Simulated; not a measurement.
Run this with the program through its Python package and show what comes out.

Input file `input.yaml`:
```yaml
crystal:
  lattice:
    - [3.632318, 0.0, 0.0]
    - [-1.816159, 3.14568, 0.0]
    - [0.0, 0.0, 12.629857]
  atoms:
    - { symbol: "Y", position: [0.0, 0.0, 0.0] }
    - { symbol: "Y", position: [0.0, 0.0, 0.5] }
    - { symbol: Mo, position: [0.333333, 0.666667, 0.25] }
    - { symbol: Mo, position: [0.666667, 0.333333, 0.75] }
    - { symbol: O, position: [0.666667, 0.333333, 0.91969] }
    - { symbol: O, position: [0.333333, 0.666667, 0.41969] }
    - { symbol: O, position: [0.333333, 0.666667, 0.08031] }
    - { symbol: O, position: [0.666667, 0.333333, 0.58031] }
    - { symbol: O, position: [0.0, 0.0, 0.75] }
    - { symbol: O, position: [0.0, 0.0, 0.25] }
kpoints:
  mp_grid: { grid: [7, 7, 2] }
hamiltonian:
  xc: pbesol
scf:
  occupations: { method: gaussian, width: 0.05 }
basis:
  ecutwfc: "31 Ry"
output:
  forces: true
relax:
  f_tol: 0.01
```

Script `run_convert.py`:
```python
"""Turn an input file for YMoO3 into a chain of calls."""

import dft as az

base = az.Calculation.from_yaml("input.yaml")
print(base.to_python())
```

```console
$ python run_convert.py
(
    az.Lattice.of(((3.632318, 0.0, 0.0), (-1.816159, 3.14568, 0.0), (0.0, 0.0, 12.629857)))
    .atom("Y", (0.0, 0.0, 0.0))
    .atom("Y", (0.0, 0.0, 0.5))
    .atom("Mo", (0.333333, 0.666667, 0.25))
    .atom("Mo", (0.666667, 0.333333, 0.75))
    .atom("O", (0.666667, 0.333333, 0.91969))
    .atom("O", (0.333333, 0.666667, 0.41969))
    .atom("O", (0.333333, 0.666667, 0.08031))
    .atom("O", (0.666667, 0.333333, 0.58031))
    .atom("O", (0.0, 0.0, 0.75))
    .atom("O", (0.0, 0.0, 0.25))
    .calculation()
    .basis(cutoff=421.77648681281397)
    .kpoints(7, 7, 2)
    .functional("pbesol")
    .occupations(method="gaussian", width=0.05)
    .relax(force_tolerance=0.01)
    .forces()
)
```

The input is only written out: it wasn't run, and its settings aren't tested. The structure comes from a database and needn't be a stable phase.

Time and hardware: the run behind this (10 atoms in its input) took 0.4 s of wall time on one thread of Arm Neoverse V1. The host was shared with other jobs. The program was a development build.
